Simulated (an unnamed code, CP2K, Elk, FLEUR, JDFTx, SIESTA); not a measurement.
CsPbCl3: programs and potentials compared

```
Pb Cs Cl
1.0
     5.60500    0.00000    0.00000
     0.00000    5.60500    0.00000
     0.00000    0.00000    5.60500
Pb Cs Cl
1 1 3
Direct
  0.50000 0.50000 0.50000
  0.00000 0.00000 0.00000
  0.50000 0.00000 0.50000
  0.00000 0.50000 0.50000
  0.50000 0.50000 0.00000
```

Alike in all runs: task band structure; functional LDA; k mesh 5 × 5 × 5; occupations fermi-dirac, width 0.05 eV; no spin polarisation; no spin-orbit coupling. LDA stands for any of its common fits. Pressure is positive in compression and, in plane waves, holds the error of the finite cutoff, which the unnamed code's Pulay term estimates and takes out. Gaps are the smaller of the mesh's and the band path's.

| program and potentials | plane-wave cutoff (eV) | notes | band gap (eV) | pressure (GPa) |
| --- | --- | --- | --- | --- |
| Elk, all-electron APW+lo | - | - | 1.76 | - |
| JDFTx, PseudoDojo-SR-LDA-0.4.1-standard with smoothed tails | 762 | 8.8 valence electrons an atom on average | 1.75 | - |
| SIESTA, files PseudoDojo sr-lda-0.4.1-standard, DZP (energy shift 0.003 Ry; two zetas on semicore shells; d shell added on Cs) | - | atomic basis; 8.8 valence electrons an atom on average | 1.75 | -0.89 |
| unnamed code, all-electron LAPW, scalar-relativistic | - | - | 1.74 | -1.24 |
| FLEUR, all-electron, FLAPW | - | - | 1.75 | - |
| unnamed code, JTH PAW LDA | 1800 | 8.8 valence electrons an atom on average | 1.75 | -1.21 |
| CP2K, GTH_POTENTIALS Pb GTH-PADE-q4, Cs GTH-PADE-q9, Cl GTH-PADE-q7; TZVP-MOLOPT-PBE-GTH basis | - | atomic basis; 6.8 valence electrons an atom on average | 1.65 | -1.47 |

The band gap spans 1.65 (CP2K, GTH_POTENTIALS Pb GTH-PADE-q4, Cs GTH-PADE-q9, Cl GTH-PADE-q7; TZVP-MOLOPT-PBE-GTH basis) to 1.76 eV (Elk, all-electron APW+lo), with all-electron results at 1.74 to 1.76. The pressure spans -1.47 (CP2K, GTH_POTENTIALS Pb GTH-PADE-q4, Cs GTH-PADE-q9, Cl GTH-PADE-q7; TZVP-MOLOPT-PBE-GTH basis) to -0.89 GPa (SIESTA, files PseudoDojo sr-lda-0.4.1-standard, DZP (energy shift 0.003 Ry; two zetas on semicore shells; d shell added on Cs)), with all-electron results at -1.24. Spin-orbit coupling, left out here, moves the band edges of heavy atoms. The paths' points differ, which is worth about 0.01 eV. Rows in atomic bases carry the error of their basis and grid, which can be large.

Differences between rows come from potentials, basis sets and numerical settings, since the functional is the same but for its coding. Runs on potential files found faulty are left out.

Wall time of the runs with 5 atoms in the input: LDA band structure in the unnamed code (2 runs), 9 to 51 s each on 2 to 4 threads. Each time covers all that its run computed. The hosts were shared, and the unnamed code was a development build.
